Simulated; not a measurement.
Write the native input for the program that does the following.

```yaml
Task: single point
Functional: PBE
Potentials_or_basis: built-in PAW
Cutoff: 800 eV
Density_cutoff: 3200 eV
k_mesh: 4 × 6 × 6
Occupations: fermi-dirac, width 0.05 eV
Spin: no spin polarisation
```

Crystal: SiO2.

```
Si O
1.0
     8.27706    0.00000    0.00000
     0.00000    4.40434    2.48102
     0.00000   -4.40434    2.48102
Si O
4 8
Cartesian
  0.5187 1.4465 2.4589
  4.6573 -1.4465 2.4589
  3.6198 1.4465 2.4589
  7.7583 -1.4465 2.4589
  7.9185 1.9088 3.7283
  4.1385 0.0000 1.9679
  0.3586 -1.9088 3.7283
  6.2078 -1.3758 2.8908
  3.7800 -1.9088 3.7283
  2.0693 1.3758 2.8908
  4.4971 1.9088 3.7283
  0.0000 0.0000 1.9679
```

The cell comes from a database or a generator and needn't be the stable form of this composition.

The input as run:

input.yaml

```yaml
crystal:
  lattice:
    - [8.27706003, 0.0, 0.0]
    - [0.0, 4.40433797, 2.4810154021]
    - [0.0, -4.40433797, 2.4810154021]
  atoms:
    - { symbol: Si, position: [0.06267094, 0.65976343, 0.33132652] }
    - { symbol: Si, position: [0.56267094, 0.33132652, 0.65976343] }
    - { symbol: Si, position: [0.43732906, 0.65976343, 0.33132652] }
    - { symbol: Si, position: [0.93732906, 0.33132652, 0.65976343] }
    - { symbol: O, position: [0.95668027, 0.96807212, 0.53467447] }
    - { symbol: O, position: [0.5, 0.39658322, 0.39658322] }
    - { symbol: O, position: [0.04331973, 0.53467447, 0.96807212] }
    - { symbol: O, position: [0.75, 0.42638748, 0.73876801] }
    - { symbol: O, position: [0.45668027, 0.53467447, 0.96807212] }
    - { symbol: O, position: [0.25, 0.73876801, 0.42638748] }
    - { symbol: O, position: [0.54331973, 0.96807212, 0.53467447] }
    - { symbol: O, position: [0.0, 0.39658322, 0.39658322] }
hamiltonian:
  xc: pbe
  pseudopotentials: { kind: paw }
kpoints:
  mp_grid: { grid: [4, 6, 6] }
scf:
  occupations: { method: fermi_dirac, width: 0.05 }
basis:
  ecutwfc: "800 eV"
output:
  forces: true
  stress: true
  eigenvalues: true
```

Potentials or basis: built-in PAW.

Run with:

```sh
$ dft run input.yaml --threads 4 --pin off --max-ram 11264MiB --backend cpu --events-out ev --progress --plain --runs-dir out
```

It gave:

| Item | Value |
| --- | --- |
| Pressure | 4.5 GPa |
| Largest force | 0.272 eV/Å |
| Band gap on the k mesh | 5.80 eV, direct |

Wall time 21 s on 4 threads of Arm Neoverse V1 (shared host), peak memory 1.1 GiB.
